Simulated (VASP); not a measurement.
A run of VASP 6.6.1 is set up as follows.

File INCAR:

```
PREC = Accurate
ENCUT = 520
EDIFF = 1E-7
ISMEAR = -1
SIGMA = 0.05
LREAL = False
LASPH = True
NELM = 60
ALGO = Fast
ISIF = 2
LWAVE = False
LCHARG = False
LMAXMIX = 4
GGA = PS
```

File KPOINTS:

```
Automatic mesh
0
Gamma
  8 8 5
```

POSCAR

```
HfS2
1.0
    3.6396641800      0.0000000000      0.0000000000
   -1.8198320900      3.1520416411      0.0000000000
    0.0000000000      0.0000000000      6.0555624700
Hf S
1 2
Direct
    0.0000000000      0.0000000000      0.0000000000
    0.3333333333      0.6666666667      0.2360479500
    0.6666666667      0.3333333333      0.7639520500
```

Contents of KPOINTS_OPT:

```
path GMKGALHA,LM,KH
20
line-mode
reciprocal
 0.0000000000  0.0000000000  0.0000000000  G
 0.5000000000  0.0000000000  0.0000000000  M

 0.5000000000  0.0000000000  0.0000000000  M
 0.3333333333  0.3333333333  0.0000000000  K

 0.3333333333  0.3333333333  0.0000000000  K
 0.0000000000  0.0000000000  0.0000000000  G

 0.0000000000  0.0000000000  0.0000000000  G
 0.0000000000  0.0000000000  0.5000000000  A

 0.0000000000  0.0000000000  0.5000000000  A
 0.5000000000  0.0000000000  0.5000000000  L

 0.5000000000  0.0000000000  0.5000000000  L
 0.3333333333  0.3333333333  0.5000000000  H

 0.3333333333  0.3333333333  0.5000000000  H
 0.0000000000  0.0000000000  0.5000000000  A

 0.5000000000  0.0000000000  0.5000000000  L
 0.5000000000  0.0000000000  0.0000000000  M

 0.3333333333  0.3333333333  0.0000000000  K
 0.3333333333  0.3333333333  0.5000000000  H
```

Potentials or basis: VASP PAW PBE potentials, release 64 (Hf_pv, S).

The run is started by

```console
$ cat potpaw_PBE.64/Hf_pv/POTCAR potpaw_PBE.64/S/POTCAR > POTCAR
$ mpirun -np 1 vasp_std > vasp.out
```

(1) Estimate the band gap on the k mesh.

(2) Estimate the band gap along the path.

## Answers

(1) 1.13 eV, indirect (least direct gap 1.85 eV).

(2) 1.11 eV, indirect (least direct gap 1.91 eV).

Caveat: spin-orbit coupling is left out, which moves the levels of the heavy elements.

**Experimental background.**

“Stress-Tuned Optical Transitions in Layered 1T-MX2 (M= Hf, Zr, Sn; X= S, Se) Crystals”, 2022, arxiv:2210.12074 quotes, for a bulk crystal of HfS2: band gap 1.96 eV (indirect).

Against the measured gap of HfS2, 1.96 eV (indirect; quoted in “Stress-Tuned Optical Transitions in Layered 1T-MX2 (M= Hf, Zr, Sn; X= S, Se) Crystals”, 2022, arxiv:2210.12074), the calculated 1.11 eV is off by -0.85 eV. Spin-orbit coupling on Hf is left out. The value is that of PBEsol, without temperature or zero-point motion. Semilocal functionals fall short of measured gaps as a rule. The cell is a database's relaxed one, not the measured one, which moves gaps too.

Timing: the PBEsol band structure behind this (3 atoms in its input) needed 2.3 min of wall time on one MPI rank of Intel Xeon Platinum 8488C (Sapphire Rapids). The host was shared, so the time is rough.
